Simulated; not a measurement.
# TiSe2: response to strain

TiSe2 is deformed so: equal xx and yy strain of +2 %. What stress and forces result, by LAPW, PAW and all-electron datasets made for the crystal?

A COD entry behind a cell of this session may itself be a prediction, so a difference from it is no test against experiment.

Computed with an electronic-structure code (DFT PBE, scalar-relativistic, unless a step's input says otherwise).

### Step 1. The starting structure

It takes space group P-3m1 (No. 164, trigonal). The conventional cell has a = 3.536 Å, b = 3.536 Å, c = 6.004 Å, α = 90.00°, β = 90.00°, γ = 120.00°. Around Ti (site symmetry -3m) lie 6 Se at 2.55 Å. Around Se (site symmetry 3m) lie 3 Ti at 2.55 Å.

Structure file:

```cif
data_structure
_symmetry_space_group_name_H-M 'P 1'
_symmetry_Int_Tables_number 1
_cell_length_a 3.5360
_cell_length_b 3.5360
_cell_length_c 6.0040
_cell_angle_alpha 90.000
_cell_angle_beta 90.000
_cell_angle_gamma 120.000
_cell_volume 65.01
loop_
_atom_site_label
_atom_site_type_symbol
_atom_site_fract_x
_atom_site_fract_y
_atom_site_fract_z
_atom_site_occupancy
Ti1 Ti 0.00000 0.00000 0.00000 1
Se1 Se 0.33333 0.66667 0.25520 1
Se2 Se 0.66667 0.33333 0.74480 1
```

Atoms are numbered in the order of the input: Ti1, Se2, Se3.

### Step 2. The deformed structure

Space group P-3m1 before, P-3m1 after.

### Step 3. Full-potential LAPW

Input file input.yaml:

```yaml
crystal:
  lattice:
    - [3.6067218427, 0.0, 0.0]
    - [-1.8033609214, 3.1235127402, 0.0]
    - [0.0, 0.0, 6.004]
  atoms:
    - { symbol: Ti, position: [0.0, 0.0, 0.0] }
    - { symbol: Se, position: [0.3333333333, 0.6666666667, 0.2552] }
    - { symbol: Se, position: [0.6666666667, 0.3333333333, 0.7448] }
kpoints:
  mp_grid: { grid: [12, 12, 6] }
  band_path:
    path:
      - [0.0, 0.0, 0.0]
      - [0.5, 0.0, 0.0]
      - [0.3333333333, 0.3333333333, 0.0]
      - [0.0, 0.0, 0.0]
      - [0.0, 0.0, 0.5]
      - [0.5, 0.0, 0.5]
      - [0.3333333333, 0.3333333333, 0.5]
      - [0.0, 0.0, 0.5]
      - [0.5, 0.0, 0.5]
    npoints: 5
scf:
  occupations: { method: fermi_dirac, width: 0.03 }
hamiltonian:
  xc: pbe
  pseudopotentials: { kind: all_electron, lapw: { basis_error: 0.001 } }
output:
  forces: true
  stress: true
  eigenvalues: true
```

Started as:

```bash
> dft run input.yaml --threads 1 --pin off --max-ram 6144MiB --backend cpu --events-out ev --progress --plain --runs-dir out
```

Standard output:

```text
LAPW: plane waves up to 8.289 Å⁻¹, error target 1.0e-3 eV per atom; small_component_spin mean_spin; Ti in spheres of 1.302 Å, 12 of its electrons in bands, Dirac shells []; Se in spheres of 1.284 Å, 24 of its electrons in bands, Dirac shells []
Engine: dft
Pseudopotentials: kind: all_electron
Pseudopotential: Ti, LAPW, valence charge 12, Koelling and Harmon's equation, gaussian nucleus
Pseudopotential: Se, LAPW, valence charge 24, Koelling and Harmon's equation, gaussian nucleus
Functional definition: PBE
  parameter kappa = 0.804
  parameter beta = 0.06672455060314922
  exchange = pbe_x(kappa = kappa, mu = beta*pi^2/3)
  correlation = pbe_c(beta = beta)
Crystal: 3 atoms, lattice volume = 67.639 Å³
Basis set: ecut = 261.76783158136635 eV, 651 PW (Γ), exchange–correlation at level 2
Bands: 36, of which v1, the nominal top of the filled ones, is band 30 counted from 1 (29 counted from 0)
Symmetry: 12 space group operations
Space group: P-3m1 (ITA 164), of the structure as read, at distance tolerance 4.1e-5 Å
k-points: 100 of 864
Non-local potential: Ti, projectors of the file, none
Non-local potential: Se, projectors of the file, none
Initial density: superposition of atomic densities (chi_scale 0.1, normalization cell, long waves kept (reshape's long-wave potential 0.10 eV rms))
Initial wavefunctions: plane waves of lowest kinetic energy (no species holds an atomic orbital)
Functional: x = pbe(κ = 0.804, μ = 0.2195149727645171), c = pbe(β = 0.06672455060314922)
iter 1 solved again at ethr=1.89e-3 eV; its pass at ethr=1.00e-1 eV (dr2=1.14e0 eV) is discarded
SCF iter   1: F=—  HF=-155488.445486 eV  |F-HF|=—  |Δ(HF+E_count)|=         —  Δρ=3.53e-2  dr2=1.14e0  ethr=1.89e-3  ⟨swp⟩=2.0  Hψ=23416  notcnv=0
preconditioner: auto → Resta (q_TF=auto, 2.674 Å⁻¹)  ε∞=5.9  [insulator: Δε(μ)=0.132 eV  Ē_g=8.196 eV  σ=0.030 eV  W_gap=0.80  n_scr=22 (ndim 8)  ℏωp=18.1 eV  f_vac=0.052  D(μ)=0.06/eV (n_scr^D=0)  ε∞_Penn≈5.9]
SCF iter   2: F=—  HF=-155488.806490 eV  |F-HF|=—  |Δ(HF+E_count)|=   3.61e-1  Δρ=4.84e-2  dr2=5.83e0  ethr=1.89e-3  ⟨swp⟩=3.0  Hψ=12153  notcnv=0  recentre
preconditioner: auto → LDOS  [metal: Δε(μ)=0.015 eV  Ē_g=7.166 eV  σ=0.030 eV  W_gap=0.12  n_scr=22 (ndim 8)  ℏωp=18.1 eV  f_vac=0.063  D(μ)=1.95/eV (n_scr^D=22)  β→1.0]
SCF iter   3: F=—  HF=-155488.143101 eV  |F-HF|=—  |Δ(HF+E_count)|=   6.63e-1  Δρ=2.32e-2  dr2=4.89e-1  ethr=1.89e-3  ⟨swp⟩=3.0  Hψ=11280  notcnv=0
iter 4 solved again at ethr=1.46e-5 eV; its pass at ethr=8.15e-4 eV (dr2=8.78e-3 eV) is discarded
SCF iter   4: F=—  HF=-155487.999166 eV  |F-HF|=—  |Δ(HF+E_count)|=   1.44e-1  Δρ=2.45e-3  dr2=8.76e-3  ethr=1.46e-5  ⟨swp⟩=2.0  Hψ=19021  notcnv=0
SCF iter   5: F=—  HF=-155487.999343 eV  |F-HF|=—  |Δ(HF+E_count)|=         —  Δρ=5.38e-4  dr2=3.27e-4  ethr=1.46e-5  ⟨swp⟩=2.3  Hψ=11065  notcnv=0
the basis was enlarged: its passes take 186.5 KiB over the memory plan, 1 of 1 planned eigensolver slots
SCF iter   6: F=—  HF=-155487.999283 eV  |F-HF|=—  |Δ(HF+E_count)|=   5.98e-5  Δρ=9.17e-5  dr2=7.18e-6  ethr=5.45e-7  ⟨swp⟩=2.4  Hψ=10969  notcnv=0
SCF iter   7: F=—  HF=-155487.999285 eV  |F-HF|=—  |Δ(HF+E_count)|=   1.43e-6  Δρ=5.30e-5  dr2=4.62e-6  ethr=1.20e-8  ⟨swp⟩=3.0  Hψ=11464  notcnv=0
SCF iter   8: F=—  HF=-155487.999284 eV  |F-HF|=—  |Δ(HF+E_count)|=   1.03e-6  Δρ=1.35e-5  dr2=2.97e-7  ethr=7.70e-9  ⟨swp⟩=2.0  Hψ=10924  notcnv=0
SCF iter   9: F=-155487.999284 eV  HF=-155487.999284 eV  |F-HF|=2.30e-9  |Δ(HF+E_count)|=   5.68e-8  Δρ=1.89e-6  dr2=3.58e-9  ethr=4.95e-10  ⟨swp⟩=2.0  Hψ=10926  notcnv=0
SCF 1 converged in 9 iterations: F = -155487.999284 eV  dr2 = 3.58e-9
NSCF: frozen V_eff on 41 k-points
SCF converged after 9 iterations
Free energy (F): -155487.999284 eV
Harris-Foulkes:  -155487.999284 eV  (|F-HF|=2.30e-9)
Internal energy: -155487.997236 eV  (E = F + TS)
E sigma→0 (E₀):  -155487.998260 eV
Entropy (-TS):   -0.002048 eV (-0.683 meV/atom)
Fermi energy:    9.641231 eV
--- Per-component energies (eV) ---
  E_band       = -3363.703122
  E_kinetic    = 158844.053577
  E_xc         = -5938.960404
  E_electrostatic = -308393.090409  (all electrons and nuclei)
  E_smearing   = -0.002048  (= −TS)
  E_closure    = 0.000000  (closes the sum)
  E_atoms      = -155470.965065  (free atoms, spherical and without spin; not in F)
  Σ components = -155487.999284   (vs F -155487.999284, Δ=0.00e0)
  Basis errors (estimates in eV, not in F): energy 4.1e-4 per atom: plane waves 3.6e-4 (2.0e-4 summed), levels above the bands 1.5e-82, relativity 2.6e-8, radial functions 4.9e-5, core shells 5.2e-7; eigenvalues (radial functions only) 1.2e-6; not estimated: angular momenta, meshes, grids; target (lapw.basis_error) 1.0e-3; muffin-tin radii Ti 1.302 Å, Se 1.284 Å
--- Forces (eV/Å), atoms counted from 1 ---
  atom   1  Ti     0.00000000     0.00000000     0.00000000
  atom   2  Se     0.00000000     0.00000000    -0.22040489
  atom   3  Se    -0.00000000    -0.00000000     0.22040489
  max |Σ_I F_I| component: 2.31e-18 eV/Å
--- Stress (GPa, compression-positive) ---
       -2.382720       0.000000       0.000000
        0.000000      -2.382720       0.000000
        0.000000       0.000000      -0.039439
  P = ⅓ Tr σ = -1.6016 GPa (-16.016 kbar)
--- Band table (eV; the first three rows and the last of 100) ---
  k-point 0: bands = ["-197.9500", "-197.9500", "-137.4198", "-137.4198", "-137.4198", "-137.4198", "-137.4111", "-137.4111", "-48.1090", "-37.6378", "-37.6378", "-37.6377", "-37.6377", "-37.6305", "-37.6305", "-37.6299", "-37.6299", "-37.6261", "-37.6257", "-24.3238", "-24.3199", "-24.3199", "-4.1295", "-2.7561", "4.4942", "7.2903", "7.2903", "9.8639", "9.9570", "9.9570", "10.0179", "10.0179", "10.2834", "12.7365", "12.7365", "15.0771"]
  k-point 1: bands = ["-197.9500", "-197.9500", "-137.4198", "-137.4198", "-137.4198", "-137.4198", "-137.4111", "-137.4111", "-48.1090", "-37.6379", "-37.6379", "-37.6376", "-37.6376", "-37.6305", "-37.6305", "-37.6300", "-37.6300", "-37.6260", "-37.6257", "-24.3238", "-24.3199", "-24.3199", "-4.0652", "-2.8637", "4.7470", "7.3044", "7.3044", "9.1299", "9.8975", "9.8975", "10.0164", "10.0164", "10.5691", "12.8169", "12.8169", "15.1739"]
  k-point 2: bands = ["-197.9500", "-197.9500", "-137.4198", "-137.4198", "-137.4198", "-137.4198", "-137.4111", "-137.4111", "-48.1090", "-37.6380", "-37.6380", "-37.6375", "-37.6375", "-37.6304", "-37.6304", "-37.6300", "-37.6300", "-37.6260", "-37.6258", "-24.3238", "-24.3199", "-24.3199", "-3.8919", "-3.1199", "5.4173", "7.3336", "7.3336", "7.9921", "9.7881", "9.7881", "10.0085", "10.0085", "10.7179", "12.9752", "12.9752", "15.4051"]
  k-point 99: bands = ["-197.9500", "-197.9500", "-137.4198", "-137.4198", "-137.4198", "-137.4198", "-137.4111", "-137.4111", "-48.1032", "-37.6375", "-37.6371", "-37.6371", "-37.6364", "-37.6305", "-37.6305", "-37.6303", "-37.6301", "-37.6251", "-37.6251", "-24.3682", "-24.3682", "-24.3065", "-2.5240", "-2.5240", "5.5000", "5.5000", "5.9476", "6.6243", "7.6354", "7.6354", "10.5862", "10.7906", "10.7906", "12.8332", "12.8332", "16.5433"]
```

Wall time 65 s (1 thread of Arm Neoverse V2, shared host); peak memory 0.66 GiB.

Result: pressure -1.60 GPa; no gap; largest force 0.220 eV/Å.

### Step 4. PAW with frozen cores

Input file input.yaml:

```yaml
crystal:
  lattice:
    - [3.6067218427, 0.0, 0.0]
    - [-1.8033609214, 3.1235127402, 0.0]
    - [0.0, 0.0, 6.004]
  atoms:
    - { symbol: Ti, position: [0.0, 0.0, 0.0] }
    - { symbol: Se, position: [0.3333333333, 0.6666666667, 0.2552] }
    - { symbol: Se, position: [0.6666666667, 0.3333333333, 0.7448] }
kpoints:
  mp_grid: { grid: [12, 12, 6] }
scf:
  occupations: { method: fermi_dirac, width: 0.03 }
hamiltonian:
  xc: pbe
  pseudopotentials: { kind: paw }
output:
  forces: true
  stress: true
  eigenvalues: true
  efg: { contact_densities: true }
```

Started as:

```bash
> dft run input.yaml --threads 1 --pin off --max-ram 6144MiB --backend cpu --events-out ev --progress --plain --runs-dir out
```

Standard output:

```text
[... 1 set-up line as earlier in the session ...]
Pseudopotentials: kind: paw
Pseudopotential: Ti, paw, valence charge 12, recommended cutoff 420 eV (normal)
Pseudopotential: Se, paw, valence charge 16, recommended cutoff 420 eV (normal)
[... 5 set-up lines as earlier in the session ...]
Crystal: 3 atoms, lattice volume = 67.639 Å³
Basis set: ecut = 420 eV, 1293 PW (Γ), exchange–correlation on 50×50×90 points (8 copies of the dense FFT grid, shifted against one another)
Bands: 27, of which v1, the nominal top of the filled ones, is band 22 counted from 1 (21 counted from 0)
[... 2 set-up lines as earlier in the session ...]
k-points: 100 of 864
Non-local potential: Ti, projectors of the file, l = 0: 3, l = 1: 2, l = 2: 3, l = 3: 1
Non-local potential: Se, projectors of the file, l = 0: 2, l = 1: 2, l = 2: 3, l = 3: 1
PAW form: soft (Blöchl's): semilocal exchange-correlation on the pseudo side does not see the compensation charge
PAW one-centre angular grid: Ti, 590 points (default); XC on 64 Gauss nodes
PAW one-centre angular grid: Se, 590 points (default); XC on 64 Gauss nodes
Initial density: superposition of atomic densities (neutral atoms: chi_scale 0, normalization atom), corrected by the library's trained network
Initial wavefunctions: pseudopotential atomic-orbital guess
[... 1 set-up line as earlier in the session ...]
SCF iter   1: F=—  HF=-13441.161899 eV  |F-HF|=—  |Δ(HF+E_count)|=         —  Δρ=3.07e-3  dr2=1.36e-2  ethr=1.77e-3  ⟨swp⟩=6.0  Hψ=10211  notcnv=0
preconditioner: auto → LDOS  [metal: Δε(μ)=0.061 eV  Ē_g=6.960 eV  σ=0.030 eV  W_gap=0.46  n_scr=22 (ndim 8)  ℏωp=18.1 eV  f_vac=0.034  D(μ)=0.64/eV (n_scr^D=2)  β→1.0]
SCF iter   2: F=—  HF=-13441.169010 eV  |F-HF|=—  |Δ(HF+E_count)|=   7.11e-3  Δρ=7.16e-3  dr2=7.36e-2  ethr=3.10e-5  ⟨swp⟩=2.0  Hψ=4576  notcnv=0  defer=8
SCF iter   3: F=—  HF=-13441.161649 eV  |F-HF|=—  |Δ(HF+E_count)|=   7.36e-3  Δρ=5.64e-4  dr2=4.38e-4  ethr=3.10e-5  ⟨swp⟩=2.0  Hψ=3779  notcnv=0  defer=8
SCF iter   4: F=—  HF=-13441.161613 eV  |F-HF|=—  |Δ(HF+E_count)|=   3.66e-5  Δρ=9.61e-5  dr2=1.14e-5  ethr=9.94e-7  ⟨swp⟩=2.0  Hψ=3281  notcnv=0  defer=8
SCF iter   5: F=—  HF=-13441.161594 eV  |F-HF|=—  |Δ(HF+E_count)|=   1.85e-5  Δρ=2.96e-5  dr2=7.47e-7  ethr=2.58e-8  ⟨swp⟩=2.2  Hψ=3911  notcnv=0  defer=8
SCF iter   6: F=-13441.161594 eV  HF=-13441.161594 eV  |F-HF|=2.29e-8  |Δ(HF+E_count)|=   4.87e-8  Δρ=7.31e-6  dr2=5.26e-8  ethr=2.27e-10  ⟨swp⟩=5.8  Hψ=11421  notcnv=0
SCF 1 converged in 6 iterations: F = -13441.161594 eV  dr2 = 5.26e-8
SCF converged after 6 iterations
Free energy (F): -13441.161594 eV
Harris-Foulkes:  -13441.161594 eV  (|F-HF|=2.29e-8)
Internal energy: -13441.159547 eV  (E = F + TS)
E sigma→0 (E₀):  -13441.160571 eV
Entropy (-TS):   -0.002047 eV (-0.682 meV/atom)
Fermi energy:    9.110577 eV
--- Per-component energies (eV) ---
  E_band       = -946.118593
  E_kinetic    = 507.257264
  E_local      = -5861.268926  (includes V_loc(G=0)·N_el)
  E_nonlocal   = -1184.977636
  E_hartree    = 2821.202863
  E_xc         = -306.128271
  E_vxc        = -318.605691  (∫ρ·V_xc dr)
  E_paw        = -4868.944823  (= ΣΔE_a)
  E_vpaw       = 269.070326  (= ΣTr[D̂ρ^β])
  E_aug_tail   = -0.001062  (compensation charges beyond the density's cutoff)
  E_ewald      = -4548.298957
  E_smearing   = -0.002047  (= −TS)
  E_closure    = 0.000000  (closes the sum)
  Σ components = -13441.161594   (vs F -13441.161594, Δ=0.00e0)
--- Forces (eV/Å), atoms counted from 1 ---
  atom   1  Ti     0.00000000     0.00000000     0.00000000
  atom   2  Se    -0.00000000    -0.00000000    -0.22022329
  atom   3  Se     0.00000000     0.00000000     0.22022329
  max |Σ_I F_I| component: 4.63e-18 eV/Å
--- Stress (GPa, compression-positive) ---
       -2.378164       0.000000      -0.000000
        0.000000      -2.378164       0.000000
        0.000000       0.000000      -0.039058
  P = ⅓ Tr σ = -1.5985 GPa (-15.985 kbar)
--- PAW observables at the nuclei: V_zz in 10²¹ V/m², potentials from the cell's mean, atoms counted from 1 ---
  atom   1  Ti V_zz =    -2.209722   η = 0.0000   by run symmetry: allowed
            electrostatic potential = -2525.893122 V   contact ρ = 56784.711186 e/Å³
  atom   2  Se V_zz =    -2.315143   η = 0.0000   by run symmetry: allowed
            electrostatic potential = -4710.749385 V   contact ρ = 262885.477573 e/Å³
  atom   3  Se V_zz =    -2.315143   η = 0.0000   by run symmetry: allowed
            electrostatic potential = -4710.749385 V   contact ρ = 262885.477573 e/Å³
--- Band table (eV; the first three rows and the last of 100) ---
  k-point 0: bands = ["-48.6388", "-38.1623", "-38.1623", "-38.1622", "-38.1622", "-38.1548", "-38.1548", "-38.1542", "-38.1542", "-38.1503", "-38.1499", "-24.8525", "-24.8488", "-24.8488", "-4.6615", "-3.2871", "3.9633", "6.7588", "6.7588", "9.3330", "9.4256", "9.4256", "9.4868", "9.4868", "9.7526", "12.2059", "12.2059"]
  k-point 1: bands = ["-48.6388", "-38.1624", "-38.1624", "-38.1621", "-38.1621", "-38.1548", "-38.1548", "-38.1543", "-38.1543", "-38.1503", "-38.1499", "-24.8525", "-24.8488", "-24.8488", "-4.5972", "-3.3947", "4.2162", "6.7729", "6.7729", "8.5988", "9.3661", "9.3661", "9.4853", "9.4853", "10.0385", "12.2862", "12.2862"]
  k-point 2: bands = ["-48.6388", "-38.1625", "-38.1625", "-38.1620", "-38.1620", "-38.1547", "-38.1547", "-38.1543", "-38.1543", "-38.1502", "-38.1500", "-24.8525", "-24.8488", "-24.8488", "-4.4240", "-3.6509", "4.8867", "6.8020", "6.8020", "7.4609", "9.2567", "9.2567", "9.4774", "9.4774", "10.1875", "12.4445", "12.4445"]
  k-point 99: bands = ["-48.6329", "-38.1620", "-38.1616", "-38.1616", "-38.1610", "-38.1548", "-38.1548", "-38.1546", "-38.1544", "-38.1493", "-38.1493", "-24.8972", "-24.8972", "-24.8350", "-3.0550", "-3.0550", "4.9690", "4.9690", "5.4164", "6.0932", "7.1044", "7.1044", "10.0550", "10.2593", "10.2593", "12.3023", "12.3023"]
```

Run time: 10 s. Hardware: 1 thread of Arm Neoverse V2, shared host; peak memory 0.47 GiB.

Result: pressure -1.60 GPa; no gap; largest force 0.220 eV/Å; Vzz Ti1 -2.21 (η = 0.00), Se2 -2.32 (η = 0.00) (10²¹ V/m²).

(Part 1 of 2 ends here.)
